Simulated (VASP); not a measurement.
Crystal: TaSe2.

```
Ta Se
1.0
     3.50985    0.00000    0.00000
    -1.75492    3.03962    0.00000
     0.00000    0.00000    6.59960
Ta Se
1 2
Direct
  0.00000 0.00000 0.00000
  0.33333 0.66667 0.24661
  0.66667 0.33333 0.75339
```

The cell is a database's computed one.

- Program: VASP 6.6.1
- Task: relaxation of cell and atoms
- Functional: PBE
- Dispersion: D3
- Potentials or basis: VASP PAW PBE potentials, release 64 (Ta_pv, Se)
- Cutoff: 600 eV
- k mesh: 9 × 9 × 4
- Occupations: fermi-dirac, width 0.05 eV
- Spin: no spin polarisation

At the start: pressure -0.1 GPa; volume 23.47 Å³/atom.

Problem. How do energy, volume and symmetry change on relaxing?

Solution. Over 17 steps the energy falls by 12.8 meV/atom and the volume is 21.84 Å³/atom (-7.0 %); space group P-3m1 (No. 164, to 0.05 Å).

The path:
| step | energy change (eV) | largest force (eV/Å) | pressure (GPa) | volume (Å³) |
| --- | --- | --- | --- | --- |
| 1 | 0.0000 | 0.3675 | -0.11 | 70.41 |
| 2 | -0.0111 | 0.0667 | -1.18 | 70.25 |
| 3 | -0.0115 | 0.0024 | -1.42 | 70.21 |
| 4 | -0.0182 | 0.0865 | -0.41 | 69.04 |
| 5 | -0.0191 | 0.1291 | 0.12 | 68.47 |
| 6 | -0.0213 | 0.1096 | 0.06 | 68.25 |
| 7 | -0.0270 | 0.0532 | -0.05 | 67.61 |
| 8 | -0.0343 | 0.0548 | -0.24 | 66.33 |
| 9 | -0.0293 | 0.2635 | -0.29 | 63.78 |
| 10 | -0.0361 | 0.0825 | -0.17 | 65.67 |
| 11 | -0.0353 | 0.2004 | 1.30 | 64.83 |
| 12 | -0.0377 | 0.0448 | 0.49 | 65.29 |
| 13 | -0.0368 | 0.0337 | -0.62 | 65.82 |
| 14 | -0.0385 | 0.0122 | 0.02 | 65.51 |
| 15 | -0.0385 | 0.0130 | 0.03 | 65.51 |
| 16 | -0.0385 | 0.0126 | -0.09 | 65.54 |
| 17 | -0.0385 | 0.0052 | 0.00 | 65.51 |

Final structure:
```yaml
crystal:
  lattice:
    - [3.46616, 0.00000, 0.00000]
    - [-1.73308, 3.00179, 0.00000]
    - [0.00000, 0.00000, 6.29663]
  atoms:
    - { symbol: Ta, position: [0.00000, 0.00000, 0.00000] }
    - { symbol: Se, position: [0.33333, 0.66667, 0.26456] }
    - { symbol: Se, position: [0.66667, 0.33333, 0.73544] }
```

Timing: the PBE+D3 cell relaxation behind this (3 atoms in its input) took 7.4 min of wall time on one MPI rank of Intel Xeon Platinum 8375C (Ice Lake). Command: `mpirun -np 1 vasp_std > vasp.out`. The host was shared with other jobs.
